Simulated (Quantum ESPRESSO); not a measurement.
# KNbO3 (Pm-3m) in Quantum ESPRESSO: further runs, part 5 of 5

Quantum ESPRESSO 7.5.

### 6 Phonons, PBEsol

Contents of pw.in:

```
&CONTROL
  calculation = 'scf'
  prefix = 'pwscf'
  outdir = './tmp'
  pseudo_dir = './pseudo'
  tprnfor = .true.
  tstress = .true.
  disk_io = 'low'
/
&SYSTEM
  ibrav = 0
  nat = 5
  ntyp = 3
  ecutwfc = 45
  ecutrho = 360
  nbnd = 28
  occupations = 'smearing'
  smearing = 'fd'
  degauss = 0.00367493
/
&ELECTRONS
  conv_thr = 1d-09
  electron_maxstep = 120
  mixing_beta = 0.5
/
ATOMIC_SPECIES
Nb    92.9064 nb_pbesol_v1.uspp.F.UPF
K     39.0983 k_pbesol_v1.4.uspp.F.UPF
O     15.9990 o_pbesol_v1.2.uspp.F.UPF
CELL_PARAMETERS angstrom
   4.0291827800    0.0000000000    0.0000000000
   0.0000000000    4.0291827800    0.0000000000
   0.0000000000    0.0000000000    4.0291827800
ATOMIC_POSITIONS crystal
Nb     0.5000000000    0.5000000000    0.5000000000
K      0.0000000000    0.0000000000    0.0000000000
O      0.5000000000    0.5000000000    0.0000000000
O      0.5000000000    0.0000000000    0.5000000000
O      0.0000000000    0.5000000000    0.5000000000
K_POINTS automatic
6 6 6 1 1 1
```

Contents of relax.in:

```
&CONTROL
  calculation = 'vc-relax'
  prefix = 'pwscf'
  outdir = './tmp'
  pseudo_dir = './pseudo'
  tprnfor = .true.
  tstress = .true.
  disk_io = 'low'
  nstep = 40
  forc_conv_thr = 0.0001
  etot_conv_thr = 1d-06
/
&SYSTEM
  ibrav = 0
  nat = 5
  ntyp = 3
  ecutwfc = 45
  ecutrho = 360
  nbnd = 28
  occupations = 'smearing'
  smearing = 'fd'
  degauss = 0.00367493
/
&ELECTRONS
  conv_thr = 1d-09
  electron_maxstep = 120
  mixing_beta = 0.5
/
&IONS
  ion_dynamics = 'bfgs'
/
&CELL
  cell_dynamics = 'bfgs'
  press = 0
  press_conv_thr = 0.2
/
ATOMIC_SPECIES
Nb    92.9064 nb_pbesol_v1.uspp.F.UPF
K     39.0983 k_pbesol_v1.4.uspp.F.UPF
O     15.9990 o_pbesol_v1.2.uspp.F.UPF
CELL_PARAMETERS angstrom
   4.0291827800    0.0000000000    0.0000000000
   0.0000000000    4.0291827800    0.0000000000
   0.0000000000    0.0000000000    4.0291827800
ATOMIC_POSITIONS crystal
Nb     0.5000000000    0.5000000000    0.5000000000
K      0.0000000000    0.0000000000    0.0000000000
O      0.5000000000    0.5000000000    0.0000000000
O      0.5000000000    0.0000000000    0.5000000000
O      0.0000000000    0.5000000000    0.5000000000
K_POINTS automatic
6 6 6 1 1 1
```

Contents of scf2.in:

```
&CONTROL
  calculation = 'scf'
  prefix = 'pwscf'
  outdir = './tmp'
  pseudo_dir = './pseudo'
  tprnfor = .true.
  tstress = .true.
  disk_io = 'low'
/
&SYSTEM
  ibrav = 0
  nat = 5
  ntyp = 3
  ecutwfc = 45
  ecutrho = 360
  nbnd = 28
  occupations = 'fixed'
/
&ELECTRONS
  conv_thr = 1d-13
  electron_maxstep = 120
  mixing_beta = 0.5
  startingpot = 'file'
  startingwfc = 'file'
/
ATOMIC_SPECIES
Nb    92.9064 nb_pbesol_v1.uspp.F.UPF
K     39.0983 k_pbesol_v1.4.uspp.F.UPF
O     15.9990 o_pbesol_v1.2.uspp.F.UPF
CELL_PARAMETERS angstrom
   3.9853759288    0.0000000000    0.0000000000
   0.0000000000    3.9853759288    0.0000000000
   0.0000000000    0.0000000000    3.9853759288
ATOMIC_POSITIONS crystal
Nb     0.5000000000    0.5000000000    0.5000000000
K      0.0000000000    0.0000000000    0.0000000000
O      0.5000000000    0.5000000000    0.0000000000
O      0.5000000000    0.0000000000    0.5000000000
O      0.0000000000    0.5000000000    0.5000000000
K_POINTS automatic
6 6 6 1 1 1
```

Contents of ph.in:

```
phonons of KNbO3
&INPUTPH
  prefix = 'pwscf'
  outdir = './tmp'
  tr2_ph = 1d-16
  fildyn = 'dyn'
  niter_ph = 60
  alpha_mix(1) = 0.7
  epsil = .true.
/
0.0000000000 0.0000000000 0.0000000000
```

Contents of dynmat.in:

```
&INPUT
  fildyn = 'dyn'
  asr = 'crystal'
  lperm = .true.
  filout = 'dynmat.disp'
  fileig = 'dynmat.eig'
/
```

Contents of dynmat_lo.in:

```
&INPUT
  fildyn = 'dyn'
  asr = 'crystal'
  filout = 'dynmat_lo.disp'
  fileig = 'dynmat_lo.eig'
  q(1) = 0
  q(2) = 0
  q(3) = 1
/
```

Potentials or basis: GBRV 1.5 PBEsol.

Launch:

```
OMP_NUM_THREADS=1 pw.x -in pw.in > pw.out
OMP_NUM_THREADS=1 pw.x -in relax.in > relax.out
OMP_NUM_THREADS=1 pw.x -in scf2.in > scf2.out
OMP_NUM_THREADS=1 ph.x -in ph.in > ph.out
OMP_NUM_THREADS=1 dynmat.x -in dynmat.in > dynmat.out
OMP_NUM_THREADS=1 dynmat.x -in dynmat_lo.in > dynmat_lo.out
```

pw.out:

```text
This program is part of the open-source Quantum ESPRESSO suite
     for quantum simulation of materials; please cite
[... 9 lines left out ...]
     --------------------
     sticks:   dense  smooth     PW     G-vecs:    dense   smooth      PW
     Sum        1649     829    241                50733    17941    2945

     Using Slab Decomposition

     bravais-lattice index     =            0
     lattice parameter (alat)  =       7.6141  a.u.
     unit-cell volume          =     441.4154 (a.u.)^3
     number of atoms/cell      =            5
     number of atomic types    =            3
     number of electrons       =        40.00
     number of Kohn-Sham states=           28
     kinetic-energy cutoff     =      45.0000  Ry
     charge density cutoff     =     360.0000  Ry
     scf convergence threshold =      1.0E-09
     mixing beta               =       0.5000
     number of iterations used =            8  plain     mixing
     Exchange-correlation= SLA  PW   PSX  PSC
                           (   1   4  10   8   0   0   0)

     celldm(1)=   7.614052  celldm(2)=   0.000000  celldm(3)=   0.000000
     celldm(4)=   0.000000  celldm(5)=   0.000000  celldm(6)=   0.000000

     crystal axes: (cart. coord. in units of alat)
               a(1) = (   1.000000   0.000000   0.000000 )
               a(2) = (   0.000000   1.000000   0.000000 )
               a(3) = (   0.000000   0.000000   1.000000 )

     reciprocal axes: (cart. coord. in units 2 pi/alat)
               b(1) = (  1.000000  0.000000  0.000000 )
               b(2) = (  0.000000  1.000000  0.000000 )
               b(3) = (  0.000000  0.000000  1.000000 )

     PseudoPot. # 1 for Nb read from file:
     nb_pbesol_v1.uspp.F.UPF
     Pseudo is Ultrasoft + core correction, Zval = 13.0
     Generated by new atomic code, or converted to UPF format
     Using radial grid of  887 points,  6 beta functions with:
                l(1) =   0
                l(2) =   0
                l(3) =   1
                l(4) =   1
                l(5) =   2
                l(6) =   2
     Q(r) pseudized with  6 coefficients,  rinner =    1.000   1.000   1.000
                                                       1.000   1.000

[... 42 lines left out ...]

     number of k points=    10  Fermi-Dirac smearing, width (Ry)=  0.0037
                       cart. coord. in units 2pi/alat
        k(    1) = (   0.0833333   0.0833333   0.0833333), wk =   0.0740741
        k(    2) = (   0.0833333   0.0833333   0.2500000), wk =   0.2222222
        k(    3) = (   0.0833333   0.0833333   0.4166667), wk =   0.2222222
        k(    4) = (   0.0833333   0.2500000   0.2500000), wk =   0.2222222
        k(    5) = (   0.0833333   0.2500000   0.4166667), wk =   0.4444444
        k(    6) = (   0.0833333   0.4166667   0.4166667), wk =   0.2222222
        k(    7) = (   0.2500000   0.2500000   0.2500000), wk =   0.0740741
        k(    8) = (   0.2500000   0.2500000   0.4166667), wk =   0.2222222
        k(    9) = (   0.2500000   0.4166667   0.4166667), wk =   0.2222222
        k(   10) = (   0.4166667   0.4166667   0.4166667), wk =   0.0740741

     Dense  grid:    50733 G-vectors     FFT dimensions: (  45,  45,  45)

     Smooth grid:    17941 G-vectors     FFT dimensions: (  36,  36,  36)

     Check: negative core charge=   -0.000002

     Initial potential from superposition of free atoms

     starting charge      39.4938, renormalised to      40.0000
     Starting wfcs are   33 randomized atomic wfcs

     Self-consistent Calculation

     iteration #  1     ecut=    45.00 Ry     beta= 0.50
     Davidson diagonalization with overlap
     ethr =  1.00E-02,  avg # of iterations =  7.4

     total energy              =    -271.14269502 Ry
     estimated scf accuracy    <       2.31898656 Ry
[... 33 lines left out ...]
     total energy              =    -272.04232255 Ry
     estimated scf accuracy    <       0.00036939 Ry

     iteration #  7     ecut=    45.00 Ry     beta= 0.50
     Davidson diagonalization with overlap
     c_bands:  1 eigenvalues not converged
     ethr =  9.23E-07,  avg # of iterations =  9.0

     total energy              =    -272.04271863 Ry
     estimated scf accuracy    <       0.00037732 Ry

     iteration #  8     ecut=    45.00 Ry     beta= 0.50
     Davidson diagonalization with overlap
     ethr =  9.23E-07,  avg # of iterations =  1.0
[... 32 lines left out ...]
     iteration # 13     ecut=    45.00 Ry     beta= 0.50
     Davidson diagonalization with overlap
     ethr =  2.59E-12,  avg # of iterations =  2.4

     End of self-consistent calculation

          k = 0.0833 0.0833 0.0833 (  2235 PWs)   bands (ev):

   -46.7910 -22.8956 -22.8950 -22.8950 -19.0613  -8.8619  -8.4190  -8.4190
    -2.6778  -2.6778  -2.6411   5.5828   5.6640   5.6640   6.6389   6.6389
     6.9835   7.0940   7.2119   7.2119   9.9174   9.9919   9.9919  13.7534
    13.7534  14.9361  16.2860  16.2860
[... 59 lines left out ...]
   -46.7870 -22.9907 -22.9905 -22.9905 -19.0188  -7.6736  -7.6209  -7.6209
    -2.8855  -2.8855  -2.8344   3.0075   3.0075   3.7504   4.2207   4.3209
     4.3209   7.9356   7.9356   8.0016  13.0354  13.0780  13.0780  17.1094
    17.1094  17.1198  18.4411  18.8282

     the Fermi energy is     8.9759 ev

!    total energy              =    -272.04272124 Ry
     estimated scf accuracy    <          1.2E-10 Ry
     smearing contrib. (-TS)   =      -0.00000000 Ry
     internal energy E=F+TS    =    -272.04272124 Ry

     The total energy is F=E-TS. E is the sum of the following terms:
     one-electron contribution =     -76.14674900 Ry
     hartree contribution      =      58.17984810 Ry
     xc contribution           =     -48.81540597 Ry
     ewald contribution        =    -205.26041437 Ry

     convergence has been achieved in  13 iterations

     Forces acting on atoms (cartesian axes, Ry/au):

     atom    1 type  1   force =     0.00000000    0.00000000    0.00000000
     atom    2 type  2   force =     0.00000000    0.00000000    0.00000000
     atom    3 type  3   force =     0.00000000    0.00000000    0.00000000
     atom    4 type  3   force =     0.00000000    0.00000000    0.00000000
     atom    5 type  3   force =     0.00000000    0.00000000    0.00000000

     Total force =     0.000000     Total SCF correction =     0.000000

     Computing stress (Cartesian axis) and pressure

          total   stress  (Ry/bohr**3)                   (kbar)     P=      -58.50
  -0.00039767   0.00000000   0.00000000          -58.50        0.00        0.00
   0.00000000  -0.00039767   0.00000000            0.00      -58.50        0.00
   0.00000000   0.00000000  -0.00039767            0.00        0.00      -58.50

=------------------------------------------------------------------------------=
   JOB DONE.
=------------------------------------------------------------------------------=
```

Wall time 16 min (1 thread of Arm Neoverse V1, shared host); peak memory 0.23 GiB.

Results:

```yaml
Free_energy: -3701.3650 eV
Relaxed_volume: 12.66 Å³/atom
Relaxed_cell: a = 3.985 Å, b = 3.985 Å, c = 3.985 Å, α = 90.00°, β = 90.00°, γ = 90.00°
Space_group_after_relaxing_to_0.05_Å: Pm-3m (No. 221)
Pressure_after_relaxing: 0.0 GPa
Electronic_dielectric_tensor_diagonal: 6.36
Born_charges_mean_of_the_diagonal: Nb +9.55; K +1.13; O -3.55 e
Highest_phonon_frequency_at_Γ_LO-TO_splitting_left_out: 489 cm⁻¹
Most_unstable_mode: 181i cm⁻¹
```

Step by step:
| step | energy change (eV) | largest force (eV/Å) | pressure (GPa) | volume (Å³) |
| --- | --- | --- | --- | --- |
| 1 | 0.0000 | 0.0000 | -5.85 | 65.41 |
| 2 | -0.0394 | 0.0000 | -0.54 | 63.48 |
| 3 | -0.0397 | 0.0000 | 0.03 | 63.29 |
| 4 | -0.0397 | 0.0000 | 0.00 | 63.30 |

Final structure:
```cif
data_structure
_symmetry_space_group_name_H-M 'P 1'
_symmetry_Int_Tables_number 1
_cell_length_a 3.9854
_cell_length_b 3.9854
_cell_length_c 3.9854
_cell_angle_alpha 90.000
_cell_angle_beta 90.000
_cell_angle_gamma 90.000
_cell_volume 63.30
loop_
_atom_site_label
_atom_site_type_symbol
_atom_site_fract_x
_atom_site_fract_y
_atom_site_fract_z
_atom_site_occupancy
Nb1 Nb 0.50000 0.50000 0.50000 1
K1 K 0.00000 0.00000 0.00000 1
O1 O 0.50000 0.50000 0.00000 1
O2 O 0.50000 0.00000 0.50000 1
O3 O 0.00000 0.50000 0.50000 1
```

Levels at points of the mesh, in eV from the valence-band top:
```
           k point  band 17  band 18  band 19  band 20  band 21  band 22  band 23  band 24
(0.08, 0.08, 0.08)    -1.01    -0.95    -0.80    -0.80     2.00     2.08     2.08     6.10
```

Phonon frequencies in cm⁻¹ (negative: imaginary):
```
              q point                                                  frequencies
(0.000, 0.000, 0.000)  -181 -181 -181 -9 -9 -9 182 182 182 247 247 247 489 489 489
```

Electronic dielectric tensor:
```
6.36 0.00 0.00
0.00 6.36 0.00
0.00 0.00 6.36
```

Born effective charge tensors (e):
atom 1, Nb
```
9.55 0.00 0.00
0.00 9.55 0.00
0.00 0.00 9.55
```
atom 2, K
```
1.13 0.00 0.00
0.00 1.13 0.00
0.00 0.00 1.13
```
atom 3, O
```
-1.71  0.00  0.00
 0.00 -1.71  0.00
 0.00  0.00 -7.23
```
atom 4, O
```
-1.71  0.00  0.00
 0.00 -7.23  0.00
 0.00  0.00 -1.71
```
atom 5, O
```
-7.23  0.00  0.00
 0.00 -1.71  0.00
 0.00  0.00 -1.71
```

Optical modes at Γ, degenerate ones joined, polar ones without the macroscopic field:
```
cm⁻¹  components  symmetry  active in  IR intensity, summed ((D/Å)²/amu)
181i           3       T1u         IR                             252.21
 182           3       T1u         IR                               5.50
 247           3       T2u     silent                               0.00
 489           3       T1u         IR                              64.20
```

Zone-centre frequencies without and with the macroscopic field along z (cm⁻¹):
```csv
,optical modes in rising order
without,181i 181i 181i 182 182 182 247 247 247 489 489 489
with the field,181i 181i 177 182 182 247 247 247 398 489 489 786
```

Caveat: some modes are imaginary.

### 7 Summary

```tsv
task	level	potentials or basis	cell	k mesh	cutoff (eV)	form of the LDA correlation	k points per string	gap on the mesh (eV)	pressure (GPa)	largest force (eV/Å)
phonons	PBE	SG15 PBE 1.2	relaxed	6 × 6 × 6, shifted	952	-	-	-	-	-
phonons	LDA	GBRV 1.5 LDA	relaxed	6 × 6 × 6, shifted	612	PZ81	-	-	0.0	-
Berry-phase polarisation	RPBE	PseudoDojo 0.5 SR PBE standard	atoms moved at random, drawn with an rms of 0.05 Å	4 × 4 × 4	1143	-	8 × 8 × 8	1.60	3.2	0.73
Berry-phase polarisation	WC	SG15 PBE 1.2	atoms moved at random, drawn with an rms of 0.15 Å	4 × 4 × 4	952	-	8 × 8 × 8	1.86	-	2.50
phonons	PBEsol	GBRV 1.5 PBEsol	relaxed	6 × 6 × 6, shifted	612	-	-	-	0.0	-
```

Alike in all rows: no spin polarisation; smearing fermi-dirac 0.05 eV.

Caveats: some modes are imaginary (some runs); the potentials were made for another functional, which shifts forces and pressure (some runs); before the sum rule the acoustic modes lie tens of cm⁻¹ from zero, a sign that the density grid also shifts the optical modes (some runs).

Total energies depend on the potentials used, so only differences within one code and one set of settings carry meaning.
